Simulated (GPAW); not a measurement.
# ZrSeS (P3m1) in GPAW: further runs

The runs below take ZrSeS through G0W0 quasiparticle levels, with PBE.

Everything below comes from runs of GPAW 26.7.0. Logs are shortened: lines on timing, memory, paths and dates and some standing lists are left out, and cuts for length are marked. The log counts tension as positive stress, the text compression.

### Step 1. The crystal as given

It takes space group P3m1 (No. 156, trigonal). Conventional cell: a = 3.750 Å, b = 3.750 Å, c = 6.235 Å, α = 90.00°, β = 90.00°, γ = 120.00°. Zr (site symmetry 3m) has 3 S at 2.57 Å and 3 Se at 2.70 Å as nearest neighbours. Around Se (site symmetry 3m) lie 3 Zr at 2.70 Å. S (site symmetry 3m) is surrounded by 3 Zr at 2.57 Å.

The cell comes from a database or a generator and needn't be the stable form of this composition.

### Step 2. G0W0 quasiparticle levels, PBE

run.py

```python
import json
import numpy as np
from ase import Atoms
from ase.dft.bandgap import bandgap
from ase.io import write
from gpaw import GPAW, PW
from gpaw.response.g0w0 import G0W0

atoms = Atoms(['Zr', 'Se', 'S'],
              cell=[[3.7500238339, 0.0, 0.0],
                    [-1.8750119169, 3.2476159049, 0.0],
                    [0.0, 0.0, 6.2348208942]],
              scaled_positions=[[0.0, 0.0, 0.01250955],
                                [0.6666666667, 0.3333333333, 0.75337843],
                                [0.3333333333, 0.6666666667, 0.23411203]],
              pbc=True)

calc = GPAW(mode=PW(400),
            xc='PBE',
            kpts={'size': (3, 3, 2), 'gamma': True},
            occupations={'name': 'fermi-dirac', 'width': 0.001},
            nbands=24,
            convergence={'density': 1e-06},
            maxiter=150,
            txt='gpaw.txt')
atoms.calc = calc
energy = atoms.get_potential_energy()
calc.write('gs.gpw')
write('result.traj', atoms)
print(f'Energy: {energy:.6f} eV')
print('Fermi level:', round(calc.get_fermi_level(), 4), 'eV')
print(f'Gap: {bandgap(calc)[0]:.4f} eV, direct: {bandgap(calc, direct=True)[0]:.4f} eV')

calc.diagonalize_full_hamiltonian(nbands=176)
calc.write('full.gpw', mode='all')

ibz = calc.get_ibz_k_points()
gap, vbm, cbm = bandgap(calc, output=None)
gap, direct, _ = bandgap(calc, direct=True, output=None)
gamma = int(np.abs(ibz).sum(1).argmin())
kpts = sorted({gamma, vbm[1], cbm[1], direct[1]})
gw = G0W0(calc='full.gpw',
          filename='gw',
          ecut=100,
          ecut_extrapolation=True,
          relbands=(-2, 2),
          kpts=kpts,
          integrate_gamma='WS',
          ppa=True)
gw.calculate()
results = {mode: {key: np.asarray(r[key]).tolist() for key in ['f', 'eps', 'vxc', 'exx', 'sigma', 'Z', 'qp', 'sigma_eskn']}
           for mode, r in gw.all_results.items()}
json.dump({'kpts': ibz[kpts].tolist(), 'results': results}, open('gw.json', 'w'))
for mode, r in results.items():
    f, qp = np.array(r['f']), np.array(r['qp'])
    print(mode, 'quasiparticle energies (eV):')
    print(qp.round(3))
    print(mode, 'gap:', round(qp[f < 0.5].min() - qp[f > 0.5].max(), 4), 'eV')
```

Potentials or basis: GPAW PAW data sets (gpaw-data 1.2.1), pw.

The run is started by

```console
OMP_NUM_THREADS=1 python run.py
```

gpaw.txt:

```text
__  _  _
 | _ |_)|_||  |
 |__||  | ||/\| - 26.7.0

Input parameters:
  mode=PW(ecut=400.0),
  convergence={'density': 1e-06},
  kpts=MonkhorstPack(size=(3, 3, 2), gamma=True),
  maxiter=150,
  nbands=24,
  occupations=Occupations(name='fermi-dirac', width=0.001),
  xc=XC(name='PBE')

Diagonalizing LCAO Hamiltonian
Converting LCAO to pw mode

            Se

        S

       Zr

Atoms  # Å, Bohr magnetons
|   | symbol |         x |        y |        z |    initial magnetic moments |
|---|--------|-----------|----------|----------|-----------------------------|
| 0 |     Zr |  0.000000 | 0.000000 | 0.077995 | ( 0.0000,  0.0000,  0.0000) |
| 1 |     Se |  1.875012 | 1.082539 | 4.697180 | ( 0.0000,  0.0000,  0.0000) |
| 2 |      S | -0.000000 | 2.165077 | 1.459647 | ( 0.0000,  0.0000,  0.0000) |

Unit cell  # Å
| periodic |         x |        y |        z |  lengths |     angles |
|----------|-----------|----------|----------|----------|------------|
|      yes |  3.750024 | 0.000000 | 0.000000 | 3.750024 |  90.000000 |
|      yes | -1.875012 | 3.247616 | 0.000000 | 3.750024 |  90.000000 |
|      yes |  0.000000 | 0.000000 | 6.234821 | 6.234821 | 120.000000 |

Number of symmetries: 6
Symmetry operations  # r_c * U_cc + t_c -> r_c
|   | kind |            matrix            |
|---|------|------------------------------|
| 0 |  σ   |  1, 1, 0,  0,-1, 0,  0, 0, 1 |
| 1 |  E   |  1, 0, 0,  0, 1, 0,  0, 0, 1 |
| 2 |  C3  |  0, 1, 0, -1,-1, 0,  0, 0, 1 |
| 3 |  σ   |  0,-1, 0, -1, 0, 0,  0, 0, 1 |
| 4 |  σ   | -1, 0, 0,  1, 1, 0,  0, 0, 1 |
| 5 |  C3  | -1,-1, 0,  1, 0, 0,  0, 0, 1 |

BZ-sampling:
  Number of BZ points: 18
  Number of IBZ points: 6

  Monkhorst-Pack size: [3, 3, 2]
  Monkhorst-Pack shift: [0.0, 0.0, 0.25]

K-points  # in reciprocal-cell coordinates
|   |                                coordinates |     weight |
|---|--------------------------------------------|------------|
| 0 | (  0.00000000,   0.00000000,   0.00000000) | 0.05555556 |
| 1 | (  0.00000000,   0.00000000,   0.50000000) | 0.05555556 |
| 2 | (  0.33333333,   0.00000000,   0.00000000) | 0.33333333 |
| 3 | (  0.33333333,   0.00000000,   0.50000000) | 0.33333333 |
| 4 | (  0.33333333,   0.33333333,   0.00000000) | 0.11111111 |
| 5 | (  0.33333333,   0.33333333,   0.50000000) | 0.11111111 |

Plane wave coefficients: 1404
Cutoff: 400.0 eV

Spin-components: 1 (collinear spins)
Bands:           24
Projectors:      16
Spin-degeneracy: 2
Datatype:        complex128

Parallelization:
  kpt:    1
  domain: 1
  band:   1

Density:
  Valence electrons: 24.0
  Components: 1
  Grid points: [18 18 30]
  Charge: 0.0  # |e|

Potential:
  Grid points: [18 18 30]

species:
  Zr:
    name:    Zirconium
    Z:       40.0
    valence: 12
    core:    28
    charge:  0.0  # [|e|]
    compensation charges:
      type: gauss
      rc: 0.40  # [Å]
      lmax: 2
    cutoffs:
      filter: 2.39  # [Å]
      core: 1.59  # [Å]
    projectors
    | kind |    occ | energy [eV] | rcut [Å] |
    |------|--------|-------------|----------|
    |   4s |  2.000 |     -54.478 |    1.323 |
    |   5s |  2.000 |      -4.438 |    1.323 |
    |   4p |  6.000 |     -32.467 |    1.334 |
    |   5p |  0.000 |      -1.470 |    1.334 |
    |   4d |  2.000 |      -3.600 |    1.244 |
    |    d |        |      23.611 |    1.244 |

    Using partial waves for Zr as LCAO basis

  Se:
    name:    Selenium
    Z:       34.0
    valence: 6
    core:    28
    charge:  0.0  # [|e|]
    compensation charges:
      type: gauss
      rc: 0.27  # [Å]
      lmax: 2
    cutoffs:
      filter: 1.77  # [Å]
      core: 2.67  # [Å]
    projectors
    | kind |    occ | energy [eV] | rcut [Å] |
    |------|--------|-------------|----------|
    |   4s |  2.000 |     -17.277 |    0.847 |
    |   4p |  4.000 |      -6.512 |    1.005 |
    |    s |        |       9.935 |    0.847 |
    |    p |        |      20.699 |    1.005 |
    |    d |        |       0.000 |    0.847 |

    Using partial waves for Se as LCAO basis

  S:
    name:    Sulfur
    Z:       16.0
    valence: 6
    core:    10
    charge:  0.0  # [|e|]
    compensation charges:
      type: gauss
      rc: 0.24  # [Å]
      lmax: 2
    cutoffs:
      filter: 1.77  # [Å]
      core: 1.66  # [Å]
    projectors
    | kind |    occ | energy [eV] | rcut [Å] |
    |------|--------|-------------|----------|
    |   3s |  2.000 |     -17.254 |    0.974 |
    |   3p |  4.000 |      -7.008 |    0.979 |
    |    s |        |       9.957 |    0.974 |
    |    p |        |      20.203 |    0.979 |
    |    d |        |       0.000 |    0.900 |

    Using partial waves for S as LCAO basis

Reference energy: -174854.723263  # eV

eigensolver:
  PPCG
  Converge bands: occupied
  niter=2

density mixing:
  MSR1-Mixer
  Pratt-step length: 0.05
  Maximum mixing coefficient: 0.75
  Old densities: 10
  SVD Regularization: 0.005
  Good broyden scale: 1.0
  Trust region scale: 1.0
  Backstep threshold: 4.0
  History deletion threshold: 6.0
  Fourier metric: weight=20.0, sigma=0.015

occupation numbers:
  Fermi-Dirac:
    width: 0.0010  # eV

poisson solver:
  ecut: 3200.0  # eV

xc functional:
  name: PBE with 2 nearest neighbor stencil

convergence criteria:
- Maximum integral of absolute [dens]ity change: 1e-06 electrons / valence electron
- Maximum [total energy] change in last 3 cyles: 0.0005 eV / valence electron
- Maximum integral of absolute [eigenst]ate change: 4e-08 eV^2 / valence electron
maximum number of iterations: 150

SCF iterations
|iter     | |      energy | eigst |  dens |
|---------|-|-------------|-------|-------|
|iter:   1| |  -19.756320 | +0.03 |       |
|iter:   2| |  -19.601916 | -1.75 | -1.04 |
|iter:   3| |  -19.108098 | -1.31 | -1.08 |
|iter:   4| |  -19.106706 | -2.29 | -1.56 |
|iter:   5| |  -19.102517c| -2.90 | -1.83 |
|iter:   6| |  -19.100558c| -3.44 | -2.02 |
|iter:   7| |  -19.100475c| -4.74 | -2.99 |
|iter:   8| |  -19.100473c| -5.93 | -3.32 |
|iter:   9| |  -19.100475c| -7.02 | -3.78 |
|iter:  10| |  -19.100475c| -7.56c| -4.54 |
|iter:  11| |  -19.100475c| -8.10c| -5.30 |
|iter:  12| |  -19.100475c| -8.56c| -5.86 |
|iter:  13| |  -19.100475c| -8.91c| -6.48c|

Converged in 13 steps
Energy contributions relative to reference atoms: (reference = -174854.723263)

Energy contributions:
  Kinetic:          21.750013
  Coulomb:         -24.194701
  Zero:              0.121108
  External:          0.000000
  Xc:              -16.776895
  Entropy:          -0.000000
  Spinorbit:         0.000000
  ----------------------------
  Free energy:     -19.100475
  Extrapolated:    -19.100475

dipole moment: (-6.352338, -12.130608, -20.855475)  # |e|*Ang

Fermi level: 5.540
Eigenvalues  # (at kpt = [0.000, 0.000, 0.000])
| band index |      eig [eV] | occ [0-2] |
|------------|---------------|-----------|
|          0 |       -44.462 |     2.000 |
|        ... |               |           |
|          4 |        -7.920 |     2.000 |
|          5 |        -6.668 |     2.000 |
|          6 |         0.523 |     2.000 |
|          7 |         2.051 |     2.000 |
|          8 |         2.051 |     2.000 |
|          9 |         4.754 |     2.000 |
[... 8 lines left out ...]
|         18 |        10.526 |     0.000 |
|         19 |        14.185 |     0.000 |
|        ... |               |           |
|         23 |        18.156 |     0.000 |

Gap: 0.799 eV
Transition (v -> c):
  (s=0, k=0, n=11, [0.00, 0.00, 0.00]) -> (s=0, k=3, n=12, [0.33, 0.00, 0.50])
Direct/indirect transitions are different
Direct gap: 1.174 eV
Transition at: (s=0, k=0, n=11, [0.00, 0.00, 0.00])
# Writing to gs.gpw (mode='')

Matrix size: 1404x1404
# Writing to full.gpw (mode='all')
```

gw.w.txt:

```text
FrequencyGridDescriptor(from 0.000+0.000j to 0.000+27.211j eV, 2 points)
FrequencyGridDescriptor(from 0.000+0.000j to 0.000+27.211j eV, 2 points)

BZ k-points: Symmetries present (total): 6

18 k-points: 3 x 3 x 2 Monkhorst-Pack grid + [0.000000,0.000000,1/4]
6 k-points in the irreducible part of the Brillouin zone
       k-points in crystal coordinates                weights
[... 142 lines left out ...]
  12   0.000   6.150 -15.911 -10.164  -4.933  -0.289   0.776   6.781
  13   0.000   6.151 -15.910 -10.164  -4.933  -0.289   0.776   6.781

k-point 1 (3): (0.333, 0.000, 0.500)                GW
band       f     eps     vxc     exx   sigma  dsigma       Z      qp
                                                                   GW
  10   1.000   3.951 -15.121 -17.475   1.488  -0.294   0.773   3.282
  11   1.000   3.965 -14.782 -17.327   1.642  -0.300   0.769   3.271
  12   0.000   5.775 -14.673  -9.673  -4.477  -0.282   0.780   6.183
  13   0.000   7.544 -17.223 -10.942  -5.352  -0.306   0.766   8.256
```

Run time: 96 s. Hardware: 1 thread of AMD EPYC 7R43 (Zen 3), shared host; peak memory 0.39 GiB.

These settings aren't checked as converged: the numbers below hold their error.

Results:

```
Free energy                              : -19.1005 eV
Band gap on the k mesh, mean-field level : 0.80 eV, indirect (least direct gap 1.17 eV)
Quasiparticle gap                        : 1.87 eV
Least direct quasiparticle gap           : 2.47 eV
```

Caveat: the k mesh is coarse (spacing up to 0.64 Å⁻¹), so the values aren't converged; the quasiparticle gap is taken among the few k points that were corrected; the k mesh is too small for a converged quasiparticle gap; the long-wavelength limit can be off by several per cent where d states take part; an odd mesh through Γ misses points on the zone boundary, where band edges often lie; this functional lacks dispersion, which binds the layers, so the pressure and a relaxed spacing across them are unreliable.

### Step 3. G0W0 quasiparticle levels, PBE

This run uses another cell than the first one, of 25.82 Å³/atom, 1.020 times its volume.

run.py, as its differences from that of step 2:

```diff
@@ -9,5 +9,5 @@
 atoms = Atoms(['Zr', 'Se', 'S'],
-              cell=[[3.7500238339, 0.0, 0.0],
-                    [-1.8750119169, 3.2476159049, 0.0],
-                    [0.0, 0.0, 6.2348208942]],
+              cell=[[3.7748591526, 0.0, 0.0],
+                    [-1.8874295762, 3.2691239218, 0.0],
+                    [0.0, 0.0, 6.2761123021]],
               scaled_positions=[[0.0, 0.0, 0.01250955],
@@ -43,3 +43,3 @@
           filename='gw',
-          ecut=100,
+          ecut=98.7,
           ecut_extrapolation=True,
```

Potentials or basis: GPAW PAW data sets (gpaw-data 1.2.1), pw.

The run is started by

```console
OMP_NUM_THREADS=1 python run.py
```

gpaw.txt:

```text
__  _  _
 | _ |_)|_||  |
 |__||  | ||/\| - 26.7.0

Input parameters:
  mode=PW(ecut=400.0),
  convergence={'density': 1e-06},
  kpts=MonkhorstPack(size=(3, 3, 2), gamma=True),
  maxiter=150,
  nbands=24,
  occupations=Occupations(name='fermi-dirac', width=0.001),
  xc=XC(name='PBE')

Diagonalizing LCAO Hamiltonian
Converting LCAO to pw mode

            Se

        S

       Zr

Atoms  # Å, Bohr magnetons
|   | symbol |         x |        y |        z |    initial magnetic moments |
|---|--------|-----------|----------|----------|-----------------------------|
| 0 |     Zr |  0.000000 | 0.000000 | 0.078511 | ( 0.0000,  0.0000,  0.0000) |
| 1 |     Se |  1.887430 | 1.089708 | 4.728288 | ( 0.0000,  0.0000,  0.0000) |
| 2 |      S | -0.000000 | 2.179416 | 1.469313 | ( 0.0000,  0.0000,  0.0000) |

Unit cell  # Å
| periodic |         x |        y |        z |  lengths |     angles |
|----------|-----------|----------|----------|----------|------------|
|      yes |  3.774859 | 0.000000 | 0.000000 | 3.774859 |  90.000000 |
|      yes | -1.887430 | 3.269124 | 0.000000 | 3.774859 |  90.000000 |
|      yes |  0.000000 | 0.000000 | 6.276112 | 6.276112 | 120.000000 |

Number of symmetries: 6
Symmetry operations  # r_c * U_cc + t_c -> r_c
|   | kind |            matrix            |
|---|------|------------------------------|
| 0 |  σ   |  1, 1, 0,  0,-1, 0,  0, 0, 1 |
| 1 |  E   |  1, 0, 0,  0, 1, 0,  0, 0, 1 |
| 2 |  C3  |  0, 1, 0, -1,-1, 0,  0, 0, 1 |
| 3 |  σ   |  0,-1, 0, -1, 0, 0,  0, 0, 1 |
| 4 |  σ   | -1, 0, 0,  1, 1, 0,  0, 0, 1 |
| 5 |  C3  | -1,-1, 0,  1, 0, 0,  0, 0, 1 |

BZ-sampling:
  Number of BZ points: 18
  Number of IBZ points: 6

  Monkhorst-Pack size: [3, 3, 2]
  Monkhorst-Pack shift: [0.0, 0.0, 0.25]

K-points  # in reciprocal-cell coordinates
|   |                                coordinates |     weight |
|---|--------------------------------------------|------------|
| 0 | (  0.00000000,   0.00000000,   0.00000000) | 0.05555556 |
| 1 | (  0.00000000,   0.00000000,   0.50000000) | 0.05555556 |
| 2 | (  0.33333333,   0.00000000,   0.00000000) | 0.33333333 |
| 3 | (  0.33333333,   0.00000000,   0.50000000) | 0.33333333 |
| 4 | (  0.33333333,   0.33333333,   0.00000000) | 0.11111111 |
| 5 | (  0.33333333,   0.33333333,   0.50000000) | 0.11111111 |

Plane wave coefficients: 1416
Cutoff: 400.0 eV

Spin-components: 1 (collinear spins)
Bands:           24
Projectors:      16
Spin-degeneracy: 2
Datatype:        complex128

Parallelization:
  kpt:    1
  domain: 1
  band:   1

Density:
  Valence electrons: 24.0
  Components: 1
  Grid points: [18 18 30]
  Charge: 0.0  # |e|

Potential:
  Grid points: [18 18 30]

species:
  Zr:
    name:    Zirconium
    Z:       40.0
    valence: 12
    core:    28
    charge:  0.0  # [|e|]
    compensation charges:
      type: gauss
      rc: 0.40  # [Å]
      lmax: 2
    cutoffs:
      filter: 2.39  # [Å]
      core: 1.59  # [Å]
    projectors
    | kind |    occ | energy [eV] | rcut [Å] |
    |------|--------|-------------|----------|
    |   4s |  2.000 |     -54.478 |    1.323 |
    |   5s |  2.000 |      -4.438 |    1.323 |
    |   4p |  6.000 |     -32.467 |    1.334 |
    |   5p |  0.000 |      -1.470 |    1.334 |
    |   4d |  2.000 |      -3.600 |    1.244 |
    |    d |        |      23.611 |    1.244 |

    Using partial waves for Zr as LCAO basis

  Se:
    name:    Selenium
    Z:       34.0
    valence: 6
    core:    28
    charge:  0.0  # [|e|]
    compensation charges:
      type: gauss
      rc: 0.27  # [Å]
      lmax: 2
    cutoffs:
      filter: 1.77  # [Å]
      core: 2.67  # [Å]
    projectors
    | kind |    occ | energy [eV] | rcut [Å] |
    |------|--------|-------------|----------|
    |   4s |  2.000 |     -17.277 |    0.847 |
    |   4p |  4.000 |      -6.512 |    1.005 |
    |    s |        |       9.935 |    0.847 |
    |    p |        |      20.699 |    1.005 |
    |    d |        |       0.000 |    0.847 |

    Using partial waves for Se as LCAO basis

  S:
    name:    Sulfur
    Z:       16.0
    valence: 6
    core:    10
    charge:  0.0  # [|e|]
    compensation charges:
      type: gauss
      rc: 0.24  # [Å]
      lmax: 2
    cutoffs:
      filter: 1.77  # [Å]
      core: 1.66  # [Å]
    projectors
    | kind |    occ | energy [eV] | rcut [Å] |
    |------|--------|-------------|----------|
    |   3s |  2.000 |     -17.254 |    0.974 |
    |   3p |  4.000 |      -7.008 |    0.979 |
    |    s |        |       9.957 |    0.974 |
    |    p |        |      20.203 |    0.979 |
    |    d |        |       0.000 |    0.900 |

    Using partial waves for S as LCAO basis

Reference energy: -174854.723263  # eV

eigensolver:
  PPCG
  Converge bands: occupied
  niter=2

density mixing:
  MSR1-Mixer
  Pratt-step length: 0.05
  Maximum mixing coefficient: 0.75
  Old densities: 10
  SVD Regularization: 0.005
  Good broyden scale: 1.0
  Trust region scale: 1.0
  Backstep threshold: 4.0
  History deletion threshold: 6.0
  Fourier metric: weight=20.0, sigma=0.015

occupation numbers:
  Fermi-Dirac:
    width: 0.0010  # eV

poisson solver:
  ecut: 3200.0  # eV

xc functional:
  name: PBE with 2 nearest neighbor stencil

convergence criteria:
- Maximum integral of absolute [dens]ity change: 1e-06 electrons / valence electron
- Maximum [total energy] change in last 3 cyles: 0.0005 eV / valence electron
- Maximum integral of absolute [eigenst]ate change: 4e-08 eV^2 / valence electron
maximum number of iterations: 150

SCF iterations
|iter     | |      energy | eigst |  dens |
|---------|-|-------------|-------|-------|
|iter:   1| |  -19.781366 | -0.02 |       |
|iter:   2| |  -19.614743 | -1.78 | -1.03 |
|iter:   3| |  -19.103920 | -1.31 | -1.08 |
|iter:   4| |  -19.105215 | -2.38 | -1.56 |
|iter:   5| |  -19.105571c| -2.96 | -1.84 |
|iter:   6| |  -19.102253c| -3.39 | -2.02 |
|iter:   7| |  -19.102208c| -4.69 | -3.03 |
|iter:   8| |  -19.102203c| -5.94 | -3.34 |
|iter:   9| |  -19.102204c| -7.04 | -3.79 |
|iter:  10| |  -19.102204c| -7.54c| -4.58 |
|iter:  11| |  -19.102204c| -8.09c| -5.31 |
|iter:  12| |  -19.102204c| -8.49c| -5.87 |
|iter:  13| |  -19.102204c| -8.87c| -6.49c|

Converged in 13 steps
Energy contributions relative to reference atoms: (reference = -174854.723263)

Energy contributions:
  Kinetic:          18.780694
  Coulomb:         -21.784700
  Zero:              0.121363
  External:          0.000000
  Xc:              -16.219561
  Entropy:          -0.000000
  Spinorbit:         0.000000
  ----------------------------
  Free energy:     -19.102204
  Extrapolated:    -19.102204

dipole moment: (-6.400020, -12.210683, -20.989777)  # |e|*Ang

Fermi level: 5.346
Eigenvalues  # (at kpt = [0.000, 0.000, 0.000])
| band index |      eig [eV] | occ [0-2] |
|------------|---------------|-----------|
|          0 |       -44.727 |     2.000 |
|        ... |               |           |
|          4 |        -8.036 |     2.000 |
|          5 |        -6.839 |     2.000 |
|          6 |         0.414 |     2.000 |
|          7 |         1.908 |     2.000 |
|          8 |         1.908 |     2.000 |
|          9 |         4.553 |     2.000 |
[... 8 lines left out ...]
|         18 |        10.280 |     0.000 |
|         19 |        13.939 |     0.000 |
|        ... |               |           |
|         23 |        17.784 |     0.000 |

Gap: 0.816 eV
Transition (v -> c):
  (s=0, k=0, n=11, [0.00, 0.00, 0.00]) -> (s=0, k=3, n=12, [0.33, 0.00, 0.50])
Direct/indirect transitions are different
Direct gap: 1.180 eV
Transition at: (s=0, k=0, n=11, [0.00, 0.00, 0.00])
# Writing to gs.gpw (mode='')

Matrix size: 1416x1416
# Writing to full.gpw (mode='all')
```

Wall time 98 s (1 thread of AMD EPYC 7R43 (Zen 3), shared host); peak memory 0.45 GiB.

These settings aren't checked as converged: the numbers below hold their error.

Results:

| Quantity | Value |
| --- | --- |
| Free energy | -19.1022 eV |
| Band gap on the k mesh, mean-field level | 0.82 eV, indirect (least direct gap 1.18 eV) |
| Quasiparticle gap | 1.90 eV |
| Least direct quasiparticle gap | 2.48 eV |

Caveat: the k mesh is coarse (spacing up to 0.64 Å⁻¹), so the values aren't converged; the quasiparticle gap is taken among the few k points that were corrected; the k mesh is too small for a converged quasiparticle gap; the long-wavelength limit can be off by several per cent where d states take part; an odd mesh through Γ misses points on the zone boundary, where band edges often lie; this functional lacks dispersion, which binds the layers, so the pressure and a relaxed spacing across them are unreliable.

(Continued in part 2 of 2.)
